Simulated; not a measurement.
# MnPt under changes of volume

One of the cells (14.656 Å³/atom); the others are scaled copies at fixed shape and fractional positions:

```
CELL_PARAMETERS angstrom
2.83000 0.00000 0.00000
0.00000 2.83000 0.00000
0.00000 0.00000 3.66000
ATOMIC_POSITIONS crystal
Pt 0.50000 0.50000 0.50000
Mn 0.00000 0.00000 0.00000
```

```yaml
Program: an electronic-structure code
Functional: PBE0
Potentials_or_basis: built-in PAW
Cutoff: "420 eV (not typed: the program's choice for these potentials)"
k_mesh: 6 × 6 × 4
Occupations: fermi-dirac, width 0.05 eV
Spin: collinear spin, ferromagnetic start
Starting_moments: "[0.0, 4.0] μB"
```

```tsv
volume (Å³/atom)	energy over the lowest point (meV/atom)	pressure (GPa)	moment (μB per cell)
13.777	?	?	?
14.070	65.12	17.4	4.63
14.363	38.01	12.3	4.63
14.656	19.67	7.9	4.64
14.949	8.95	3.8	4.64
15.243	0.00	1.5	4.74
15.536	0.38	-1.8	4.74
```

Task: What does the run at 13.777 Å³/atom give?

Result: Energy over the lowest point 102.11 meV/atom; pressure 23.1 GPa; moment 4.63 μB per cell.

Worked out: A Birch-Murnaghan fit of order 3 (a polynomial in V^(-2/3)) to the other rows has its minimum at 15.47 Å³/atom with B0 = V·E''(V) = 128 GPa and B' = 6.8 at fixed shape and positions, which overstates the stiffness. It gives 100.15 meV/atom at 13.777 Å³/atom, against the run's 102.11, and -dE/dV = 21.9 GPa, against 23.1. The moment follows no smooth curve through the other rows.

Energies are extrapolated to zero smearing.

Caveats: all runs use coarse meshes; the magnetic or orbital state may not be the lowest; the PAW data sets come from PBE, with cores solved anew for the run's functional, which leaves a small shift of forces and pressure; the thresholds are loose for stress.

Timing: 7 timed runs behind this (PBE0 single point; inputs of 2 atoms) needed 70 s to 2.4 min of wall time each (median 77 s), on 2 threads of AMD EPYC (Zen 3). Launch command: `dft run input.yaml --threads 2 --pin off --max-ram 5632MiB --backend cpu --events-out ev --progress --plain --runs-dir out`. The hosts were shared, so the times are rough. The program was a development build.
